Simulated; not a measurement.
# AlN: the effect of functional

The system is AlN.

```
Al N
1.0
     0.00000    1.99299    1.99299
     1.99299    0.00000    1.99299
     1.99299    1.99299    0.00000
Al N
1 1
Direct
  0.50000 0.50000 0.50000
  0.00000 0.00000 0.00000
```

Measurements of this composition are mostly on another form, of space group No. 186.

The cell isn't the ideal one: volume scaled by 0.94.

Alike in all runs:

| Item | Value |
| --- | --- |
| Program | unnamed code |
| Task | single point |
| Potentials or basis | all-electron LAPW, scalar-relativistic |
| Cutoff | 337 eV (chosen from the basis error) |
| Basis error allowed | 0.001 eV/atom |
| k mesh | 11 × 11 × 11 |
| Occupations | fermi-dirac, width 0.05 eV |
| Spin | no spin polarisation |

| functional | gap on the mesh (eV) | pressure (GPa) |
| --- | --- | --- |
| LDA | 5.00 | 5.4 |
| PBEsol | 5.09 | 12.7 |
| r2SCAN | ? | ? |

Problem. What does the run with functional r2SCAN give?

Solution. gap on the mesh 6.03 eV; pressure 11.7 GPa.

Caveats: an odd mesh through Γ misses points on the zone boundary, where band edges often lie.

Runs at the PBE level aren't shown here.

Wall-clock times with 2 atoms in the input: LDA single point, 2.9 s; PBEsol single point, 3.1 s; r2SCAN single point, 3.6 s. They ran on one thread of Intel Xeon 6975P-C (Granite Rapids). The times give a sense of scale, and aren't a controlled comparison. The hosts were shared with other jobs. The program was a development build.
